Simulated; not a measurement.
**Computed properties of PbZrO₃ (Pm-3m)**

All numbers come from an electronic-structure code. The values are computed, non-magnetic, and not measurements.

The cell is a 5-atom cell of PbZrO₃ (Pm-3m) from a materials database; cell and atoms were relaxed with r2SCAN. The symmetry is Pm-3m (No. 221, cubic); conventional cell a = 4.160 Å, 14.39 Å³ an atom. Zr is surrounded by 6 O at 2.08 Å; Pb is surrounded by 12 O at 2.94 Å; O is surrounded by 2 Zr at 2.08 Å and 4 Pb at 2.94 Å.

```
CELL_PARAMETERS angstrom
4.15953 0.00000 0.00000
0.00000 4.15953 0.00000
0.00000 0.00000 4.15953
ATOMIC_POSITIONS crystal
Zr 0.00000 0.00000 0.00000
Pb 0.50000 0.50000 0.50000
O 0.50000 0.00000 0.00000
O 0.00000 0.00000 0.50000
O 0.00000 0.50000 0.00000
```

Relaxed lattice by functional, symmetry kept:
```
functional  k mesh  a (Å)  volume (Å³/atom)
       PBE   6×6×6  4.186             14.67
    r2SCAN   6×6×6  4.160             14.39
    PBEsol   6×6×6  4.141             14.20
```

Band edges at fixed r2SCAN geometry:
```json
{"level": "PBE", "k mesh": "6×6×6", "gap (eV)": "2.39", "kind": "indirect", "edges": "M → X", "least direct gap (eV)": "2.45", "rough cost": "5 core-seconds"}
{"level": "PBE+SOC", "k mesh": "6×6×6", "gap (eV)": "2.06", "kind": "indirect", "edges": "M → X", "least direct gap (eV)": "2.09", "rough cost": "20 core-seconds"}
{"level": "r2SCAN", "k mesh": "6×6×6", "gap (eV)": "2.85", "kind": "indirect", "edges": "M → X", "least direct gap (eV)": "2.88", "rough cost": "7 core-seconds"}
{"level": "HSE06", "k mesh": "4×4×4", "gap (eV)": "3.48", "kind": "direct", "edges": "X", "least direct gap (eV)": "3.48", "rough cost": "100 core-seconds"}
{"level": "PBE0", "k mesh": "4×4×4", "gap (eV)": "4.15", "kind": "direct", "edges": "X", "least direct gap (eV)": "4.15", "rough cost": "100 core-seconds"}
```
PBE: smearing of 0.02 eV; the others have fixed occupations.
Wave cutoffs: 420 eV, 500 eV (r2SCAN).
Costs come from shared machines and give only the order; PBE's includes the band path. The runs had 4 threads of Arm Neoverse V2, with other jobs on the host.

With HSE06 the gap is 3.48 eV and direct, at X. Spin-orbit coupling changes the PBE gap by -0.33 eV, to 2.06 eV; at Γ the threefold valence level splits into a fourfold and a twofold level 0.17 eV apart, the fourfold one on top.

r2SCAN covers 42 % of the step from PBE to HSE06. For gaps to 0.1 eV, spin-orbit coupling (up to 0.36 eV here) has to be included. Direct and least gap lie within 0.04 eV at some levels, so the kind of gap isn't settled.

r2SCAN (ground state on 6×6×6): The electronic dielectric tensor ε∞ is 6.17 in all directions. Born charges, averaged over directions: Zr +5.86, Pb +3.87, O -3.24 e.

On the PBEsol cell (a = 4.141 Å), with PBEsol: One optical level at Γ is imaginary (135i cm⁻¹, printed negative): the cell isn't a minimum and would distort. By the program's warning the force constants, and with them frequencies and ε⁰, aren't converged on this mesh. The electronic dielectric tensor ε∞ is 6.96 in all directions. Born charges, averaged over directions: Zr +5.92, Pb +3.92, O -3.28 e.

Only the levels marked +SOC include spin-orbit coupling.

The meshes of the hybrids are coarse, so their gaps aren't converged to the digits shown.
